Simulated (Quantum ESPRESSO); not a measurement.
## AlN: equation of state with HLE16

The system is AlN.

```
Al N
1.0
     0.00000    2.18399    2.18399
     2.18399    0.00000    2.18399
     2.18399    2.18399    0.00000
Al N
1 1
Direct
  0.00000 0.00000 0.00000
  0.25000 0.25000 0.25000
```

Measurements of this composition are mostly on another form, of space group No. 186.

| Item | Value |
| --- | --- |
| Program | Quantum ESPRESSO 7.5 |
| Task | equation of state |
| Functional | HLE16 |
| Potentials or basis | PseudoDojo 0.4.1 SR PBE standard |
| Cutoff | 1143 eV |
| Density cutoff | 4572 eV |
| k mesh | 10 × 10 × 10 |
| Occupations | fermi-dirac, width 0.05 eV |
| Spin | no spin polarisation |
| Mixing beta | 0.5 |
| Most SCF iterations | 120 |
| SCF threshold | 4e-10 Ry |

| Item | Value |
| --- | --- |
| Equilibrium volume | 8.91 Å³/atom (rough: see the caveat) |
| Bulk modulus | 286 GPa (rough) |

Energy against volume, from the lowest point:
```tsv
volume (Å³/atom)	energy (meV/atom)
9.792	0.00
10.001	31.64
10.209	68.02
10.417	108.63
10.626	152.99
10.834	200.69
11.042	251.36
```

All runs of the series together: 110 s on 1 thread of Arm Neoverse V1 (shared host).

Caveat: the potentials were made for another functional, which shifts forces and pressure; the potentials were made for a functional far from this one; the minimum lies near or beyond the end of the volumes run.
